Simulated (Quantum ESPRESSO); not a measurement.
**TiS2 under changes of volume**

One of the cells (19.139 Å³/atom); the others are scaled copies at fixed shape and fractional positions:

```
CELL_PARAMETERS angstrom
3.41200 0.00000 0.00000
-1.70600 2.95488 0.00000
0.00000 0.00000 5.69500
ATOMIC_POSITIONS crystal
Ti 0.00000 0.00000 0.00000
S 0.66667 0.33333 0.75000
S 0.33333 0.66667 0.25000
```

```yaml
Program: Quantum ESPRESSO 7.5
Functional: r2SCAN
Potentials_or_basis: SG15 PBE 1.2
Cutoff: 952 eV
Density_cutoff: 3810 eV
k_mesh: 6 × 6 × 3
Occupations: fermi-dirac, width 0.05 eV
Spin: no spin polarisation
```

```csv
volume (Å³/atom),energy over the lowest point (meV/atom),pressure (GPa),gap on the mesh (eV),largest force (eV/Å)
17.991,25.70,7.3,0.13,0.407
18.374,11.18,4.7,0.17,0.138
18.756,2.80,2.2,0.20,0.111
19.139,0.00,0.0,0.23,0.342
19.522,?,?,?,?
19.905,9.07,-3.8,0.29,0.754
20.287,20.03,-5.4,0.31,0.938
```

**Question.** What does the run at 19.522 Å³/atom give?

**Answer.** Energy over the lowest point 2.25 meV/atom; pressure -2.0 GPa; gap on the mesh 0.26 eV; largest force 0.556 eV/Å.

Worked out: A Birch-Murnaghan fit of order 3 (a polynomial in V^(-2/3)) to the other rows has its minimum at 19.15 Å³/atom with B0 = V·E''(V) = 105 GPa and B' = 3.9 at fixed shape and positions, which overstates the stiffness. It gives 2.24 meV/atom at 19.522 Å³/atom, against the run's 2.25, and -dE/dV = -1.9 GPa, against -2.0. A straight line through the other rows of the gap, of slope 1.5 eV per unit of ln V, gives 0.26 eV, against the run's 0.26.

Energies are extrapolated to zero smearing.

Caveats: the potentials were made for another functional, which shifts forces and pressure; an odd mesh through Γ misses points on the zone boundary, where band edges often lie.

Cost: 7 timed runs behind this (r2SCAN single point; inputs of 3 atoms) took 1.7 to 2 min of wall time each (median 1.8 min), on 2 MPI ranks of Intel Xeon Platinum 8488C (Sapphire Rapids). Launch command: `OMP_NUM_THREADS=1 mpirun -n 2 pw.x -nk 2 -in pw.in > pw.out`. The hosts were shared with other jobs, which can slow a run.
